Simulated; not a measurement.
## NaTbSe2: equation of state with PBE

NaTbSe2:

```
CELL_PARAMETERS angstrom
2.06755 1.19370 6.92624
-2.06755 1.19370 6.92624
0.00000 -2.38740 6.92624
ATOMIC_POSITIONS crystal
Tb 0.50000 0.50000 0.50000
Se 0.24420 0.24420 0.24420
Se 0.75580 0.75580 0.75580
Na 0.00000 0.00000 0.00000
```

The cell comes from a database or a generator and needn't be the stable form of this composition.

- Program: an electronic-structure code
- Task: equation of state
- Functional: PBE
- Potentials or basis: built-in PAW
- Cutoff: 420 eV
- Density cutoff: 1680 eV
- k mesh: 8 × 8 × 8
- Occupations: fermi-dirac, width 0.05 eV
- Spin: collinear spin, ferromagnetic start
- Starting moments: [6.0, 0.0, 0.0, 0.0] μB

| Property | Result |
| --- | --- |
| Equilibrium volume | 26.19 Å³/atom |
| Bulk modulus at fixed shape and positions | 49 GPa |
| Pressure derivative of the bulk modulus | 4.2 |

Energy against volume, from the lowest point:
| volume (Å³/atom) | energy (meV/atom) |
| --- | --- |
| 24.103 | 29.42 |
| 24.616 | 16.16 |
| 25.128 | 7.10 |
| 25.641 | 1.84 |
| 26.154 | 0.00 |
| 26.667 | 1.26 |
| 27.180 | 5.31 |

All runs of the series together: 2.6 min on 2 threads of AMD EPYC 7B13 (Zen 3), with other jobs on the host.

Caveat: the cell was scaled at fixed shape and fractional positions, which overstates the stiffness of a crystal with free parameters, most of all of layers and chains; without U or exact exchange the f levels are misplaced, which can close gaps and shift moments and volumes. The state reached can hang on the start; a lower one may exist.
